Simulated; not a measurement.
# NbRu3: zone-centre modes under pressure

NbRu3, Pm-3m, a = 3.854 Å. The structure is a COD entry; whether it is the stable form wasn't checked. The program: PBEsol, PAW, 420 eV, Γ-centred 12×12×12 mesh on 4 atoms, Fermi-Dirac smearing 0.15 eV; no spin polarisation. Cell and atoms are relaxed at each pressure with the symmetry kept; optical modes at Γ by linear response, in cm⁻¹, matched by rank (the highest 3 distinct ones).

| P (GPa) | V (Å³/atom) | ω1 | ω2 | ω3 |
| --- | --- | --- | --- | --- |
| 0 | 14.311 | 145.4 | 163.3 | 210.5 |
| 2 | 14.215 | ? | ? | ? |
| 6 | 14.032 | 154.0 | 171.6 | 223.2 |

**Question.** Get each mode's Grüneisen parameter γ = −d ln ω/d ln V from the other rows and predict the missing frequencies.

**Answer.** ln(V/V0) = 0.0000, -0.0067, -0.0197; a line through ln(ω/ω0) of the 2 known rows gives ω1: γ = 2.917, predicted 148.3, computed 148.4; ω2: γ = 2.517, predicted 166.1, computed 166.1; ω3: γ = 2.974, predicted 214.7, computed 214.9. The worst miss is 0.1 %, or 4 % of the shift under pressure, so a constant γ serves at that level. In a metal these frequencies hang on the mesh and smearing.

Timing: 3 timed runs behind this (PBEsol phonon) took 4 to 5.7 min of wall time each, on one thread of Arm Neoverse V1 or Arm Neoverse V2. Launch command: `dft run input.yaml --threads 1 --pin off --max-ram 3072MiB --backend cpu --events-out ev --progress --plain --runs-dir out`. The hosts were shared with other jobs. The program was a development build.
